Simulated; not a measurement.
Crystal: AlRh.

```
Rh Al
1.0
     2.97732    0.00000    0.00000
     0.00000    2.97732    0.00000
     0.00000    0.00000    2.97732
Rh Al
1 1
Cartesian
  1.4887 1.4887 1.4887
  0.0000 0.0000 0.0000
```

The cell comes from a database or a generator and needn't be the stable form of this composition.

- Program: an electronic-structure code
- Task: relaxation of cell and atoms
- Functional: RPBE
- Dispersion: D3(BJ)
- Potentials or basis: built-in PAW
- Cutoff: 420 eV (not typed: the program's choice for these potentials)
- k mesh: 9 × 9 × 9
- Occupations: fermi-dirac, width 0.05 eV
- Spin: no spin polarisation

At the start: volume 13.20 Å³/atom.

**Question.** How do energy, volume and symmetry change on relaxing?

**Answer.** It ends after 5 steps and the volume is 11.68 Å³/atom (-11.5 %); space group Pm-3m (No. 221, to 0.05 Å).

Step by step:
| step | energy change (eV) | largest force (eV/Å) | volume (Å³) |
| --- | --- | --- | --- |
| 1 | 0.0000 | 0.0000 | 26.39 |
| 2 | -0.2785 | 0.0000 | 22.67 |
| 3 | -0.2962 | 0.0000 | 23.50 |
| 4 | -0.2972 | 0.0000 | 23.36 |
| 5 | -0.2952 | 0.0000 | 23.36 |

Final structure:
```
Rh Al
1.0
     2.85845    0.00000    0.00000
     0.00000    2.85845    0.00000
     0.00000    0.00000    2.85845
Rh Al
1 1
Direct
  0.50000 0.50000 0.50000
  0.00000 0.00000 0.00000
```

Caveat: the plane-wave basis is chosen anew once the cell has moved, so the energies of steps on either side of that aren't comparable; pairwise dispersion overbinds metals, which lowers pressure and volume; the PAW data sets come from PBE, with cores solved anew for the run's functional, which leaves a small shift of forces and pressure.

Time and hardware: the RPBE+D3(BJ) cell relaxation behind this (2 atoms in its input) took 3.2 s of wall time on 2 threads of Arm Neoverse V1, with a peak memory of 0.28 GiB. Launch command: `dft run input.yaml --threads 2 --pin off --max-ram 5632MiB --backend cpu --events-out ev --progress --plain --runs-dir out`. The host was shared with other jobs. The program was a development build.
